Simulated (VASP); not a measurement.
A run of VASP 6.6.1 is set up as follows.

Contents of POSCAR:

```
Li2S
1.0
    0.0000000000      2.9164154786      2.9164154786
    2.9164154786      0.0000000000      2.9164154786
    2.9164154786      2.9164154786      0.0000000000
Li S
2 1
Direct
    0.2296505332      0.2296505332      0.2703494668
    0.7296505332      0.7296505332      0.7703494668
    0.0088100624      0.0088100624     -0.0088100624
```

File INCAR.step1:

```
PREC     = Accurate       # precision mode
ENCUT    = 520            # plane-wave cutoff, eV
ISMEAR   = 0              # smearing method
SIGMA    = 0.05           # smearing width, eV
LREAL    = F              # projectors in reciprocal space
LASPH    = T              # aspherical terms in the spheres
NELM     = 100            # most SCF steps
NBANDS   = 13             # bands
GGA      = PE             # functional
ALGO     = Normal         # electronic algorithm
EDIFF    = 1E-4           # SCF threshold, eV
LWAVE    = T              # write WAVECAR
LCHARG   = F              # write CHGCAR
```

Contents of INCAR.step2:

```
PREC     = Accurate       # precision mode
ENCUT    = 520            # plane-wave cutoff, eV
EDIFF    = 1E-6           # SCF threshold, eV
ISMEAR   = 0              # smearing method
SIGMA    = 0.05           # smearing width, eV
LREAL    = F              # projectors in reciprocal space
LASPH    = T              # aspherical terms in the spheres
NELM     = 100            # most SCF steps
ALGO     = Normal         # electronic algorithm
ISIF     = 2              # what is computed and relaxed
LWAVE    = F              # write WAVECAR
LCHARG   = F              # write CHGCAR
METAGGA  = R2SCAN         # meta-GGA
LMIXTAU  = T            
NBANDS   = 13             # bands
ISTART   = 1
```

The input KPOINTS:

```
Automatic mesh
0
Gamma
  8 8 8
```

Potentials or basis: VASP PAW PBE potentials, release 64 (Li_sv, S).

The run is started by

```sh
$ cat potpaw_PBE.64/Li_sv/POTCAR potpaw_PBE.64/S/POTCAR > POTCAR
$ cp INCAR.step1 INCAR
$ mpirun -np 1 vasp_std > vasp.out
$ cp INCAR.step2 INCAR
$ mpirun -np 1 vasp_std > vasp.out
```

Q: Estimate the largest force.

A: 0.529 eV/Å.

Q: Estimate the band gap on the k mesh.

A: 3.84 eV, indirect (least direct gap 4.62 eV).

Forces on the atoms (eV/Å):
```
Li   0.000  0.000  0.265
Li   0.000  0.000  0.265
S    0.000  0.000 -0.529
```

Caveat: the PAW data sets were made with another functional, which shifts forces and pressure a little. A k mesh can miss the band edges.

The r2SCAN single point behind this (3 atoms in its input) took 87 s (wall time) on one MPI rank of Intel Xeon 6975P-C (Granite Rapids). The host was shared, so the time is rough.
